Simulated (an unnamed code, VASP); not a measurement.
AlAs in VASP and in the unnamed code

```xyz
2
Lattice="0.0000 2.7809 2.6485 2.7809 0.0000 2.6485 2.7809 2.7809 0.0000" Properties=species:S:1:pos:R:3 pbc="T T T"
Al    2.7809    2.7809    2.6485
As    0.0000    0.0000    0.0000
```

Change from the starting cell: strain +0.050 along x and y, +0.000 along z, atoms carried along.

Alike in both runs: task single point; functional PBE; k mesh 16 × 16 × 16; occupations gaussian, width 0.15 eV; no spin polarisation.

```csv
,VASP,unnamed code
version,VASP 6.6.1,unnamed code
potentials or method,"VASP PAW PBE potentials, release 64 (Al, As)","scalar-relativistic, plane waves, PAW"
plane-wave cutoff (eV),520,420
valence electrons in the cell,8,18
```

VASP gave:

```
gap on the k mesh at the Fermi level (eV)       : none
pressure (GPa)                                  : -5.8
largest component of the traceless stress (GPa) : 2.45
```

Q: Which values does the unnamed code return?

A: gap on the k mesh at the Fermi level (eV): none; pressure (GPa): -6.0; largest component of the traceless stress (GPa): 2.41.

A gap of «none» marks a metal or a gap that the smearing closes. The two sets of potentials don't hold the same shells in valence.

How long it took:

- unnamed code: 9.9 s of wall time on 1 thread (processor not recorded), started by `dft run input.yaml --threads 1 --pin off --max-ram 1228MiB --backend cpu --events-out ev --progress --plain --runs-dir out`.

Each run was timed once on a shared host, so it is rough. A time includes anything else that the run computed. The unnamed code was a development build. These times show the scale of the cost.
